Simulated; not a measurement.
## A film clamped to a substrate in SiO2

These are results of an electronic-structure code, DFT r2SCAN, scalar-relativistic, plane waves, PAW, not measurements. The runs took a 500 eV cutoff, a Γ-centred 6×6×4 mesh and Gaussian smearing (0.05 eV). No spin polarisation. Energies are free energies at this smearing, counted from the undisturbed cell; pressure is positive in compression.

Reference structure (relaxed at this level):

```xyz
9
Lattice="4.2625 -2.4609 0.0000 4.2625 2.4609 0.0000 0.0000 0.0000 5.4168" Properties=species:S:1:pos:R:3 pbc="T T T"
Si    1.9995   -1.1539    0.9028
Si    4.2625   -0.1515    2.7084
Si    6.5254   -1.1539    4.5140
O     3.6469    0.7830    3.8744
O     5.4082   -1.0881    3.3481
O     3.1167   -1.0881    2.0688
O     1.7615    0.3067    0.2633
O     4.8780    0.7830    1.5424
O     6.7634    0.3067    5.1536
```

The cell (9 atoms, V0 = 113.64 Å³) is strained by p along both x and y and by q along z, fractional coordinates fixed. τp = (1/V0) ∂E/∂p = (σxx + σyy)(1 + p)(1 + q) and τq = (1/V0) ∂E/∂q = σzz(1 + p)², with tension positive.

```csv
p,q,ΔE (meV/atom),τp (GPa),τq (GPa)
0.000,0.000,0.00,0.01,-0.01
-0.015,0.000,8.17,-14.05,-4.79
0.015,0.000,7.67,12.78,4.35
0.000,-0.015,2.77,-4.70,-4.72
0.000,0.015,2.66,4.43,4.46
```

Question: Get the second derivatives of the energy density.

Answer: Central differences give A = ∂τp/∂p = 894 GPa (C11 + C22 + 2 C12), C = ∂τq/∂q = 306 GPa (C33) and the cross term B = ∂τq/∂p = 305 GPa (C13 + C23); ∂τp/∂q = 304 GPa must equal B, and any difference shows higher-order terms. The ions are clamped.

Question: A film of this crystal grows with z along the normal on a substrate that imposes p. How does its thickness respond, and what does the misfit cost?

Answer: Count p and q from the stress-free cell. A free surface needs τq = 0, so q = −(B/C) p = -0.99 p. The energy density left is (A − B²/C) p²/2 = M p², with the biaxial modulus M = 296 GPa; a misfit of 1 % costs 2.33 meV/atom, against 3.52 meV/atom if the thickness were held.

Forces appear on the atoms along this scan, and letting them relax would lower the energy and soften the response.

With the fractional coordinates fixed, every strain must stretch or compress the stiff, partly covalent Si–O bonds. Compression costs slightly more than equal extension along both paths, as expected from the steep short-range repulsion in these bonds. Since many bonds lie oblique to the axes, in-plane stretching also loads them along z, which explains the large cross term and the almost one-to-one thinning of the film.

Real α-quartz behaves very differently: it is far more compliant, and its thickness responds only weakly to in-plane strain. Its framework deforms mainly by rotation of nearly rigid SiO4 tetrahedra and bending of the Si–O–Si hinges, and the clamped ions shut out this soft route. The modulus of 296 GPa therefore describes the bond network under affine strain, not an actual quartz film. The misfit energy is an upper bound within this model, but the thickness ratio has no such bounding property, because internal relaxation changes the cross term and the axial stiffness by different proportions.

Run times: 20 of the runs behind this (r2SCAN single point; inputs of 9 atoms) took 17 to 26 s of wall time each (median 21 s), on 2 threads of Arm Neoverse V1 or Arm Neoverse V2. Launch command: `dft run input.yaml --threads 2 --pin off --max-ram 5120MiB --backend cpu --events-out ev --progress --plain --runs-dir out`. The hosts were shared, and the program was a development build.
